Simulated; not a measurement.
# ZnGaAsSe under changes of volume

One of the cells (23.671 Å³/atom); the others are scaled copies at fixed shape and fractional positions:

```
CELL_PARAMETERS angstrom
2.02878 1.17132 6.64064
-2.02878 1.17132 6.64064
0.00000 -2.34264 6.64064
ATOMIC_POSITIONS crystal
Se 0.37573 0.37573 0.37573
As 0.87454 0.87454 0.87454
Ga 0.50160 0.50160 0.50160
Zn 0.99813 0.99813 0.99813
```

The cell comes from a database or a generator and needn't be the stable form of this composition.

* Program: an electronic-structure code
* Functional: PBE
* Potentials or basis: built-in PAW
* Cutoff: 420 eV (not typed: the program's choice for these potentials)
* k mesh: 8 × 8 × 8
* Occupations: fermi-dirac, width 0.05 eV
* Spin: no spin polarisation

```tsv
volume (Å³/atom)	energy over the lowest point (meV/atom)	pressure (GPa)	gap on the mesh (eV)	largest force (eV/Å)
22.250	17.67	4.2	0.91	0.027
22.724	7.60	2.6	0.78	0.023
23.197	1.87	1.3	0.66	0.028
23.671	0.00	0.0	0.54	0.033
24.144	1.58	-1.1	0.43	0.037
24.618	6.24	-2.1	0.32	0.040
25.091	?	?	?	?
```

Q: What does the run at 25.091 Å³/atom give?

A: Energy over the lowest point 13.66 meV/atom; pressure -2.9 GPa; gap on the mesh 0.23 eV; largest force 0.043 eV/Å.

Worked out: A Birch-Murnaghan fit of order 3 (a polynomial in V^(-2/3)) to the other rows has its minimum at 23.68 Å³/atom with B0 = V·E''(V) = 58 GPa and B' = 4.7 at fixed shape and positions, which overstates the stiffness. It gives 13.64 meV/atom at 25.091 Å³/atom, against the run's 13.66, and -dE/dV = -2.9 GPa, against -2.9. A straight line through the other rows of the gap, of slope -5.82 eV per unit of ln V (its deformation potential), extrapolates to 0.21 eV, against the run's 0.23.

Energies are extrapolated to zero smearing.

A mesh can miss the band edges. Spin-orbit coupling on As, Ga, Se is left out.

Time and hardware: 7 timed runs behind this (PBE single point; inputs of 4 atoms) took 3 to 4.1 s of wall time each (median 3.6 s), on 2 threads of AMD EPYC 9B45 (Zen 5). Launch command: `dft run input.yaml --threads 2 --pin off --max-ram 5120MiB --backend cpu --events-out ev --progress --plain --runs-dir out`. The hosts were shared with other jobs. The program was a development build.
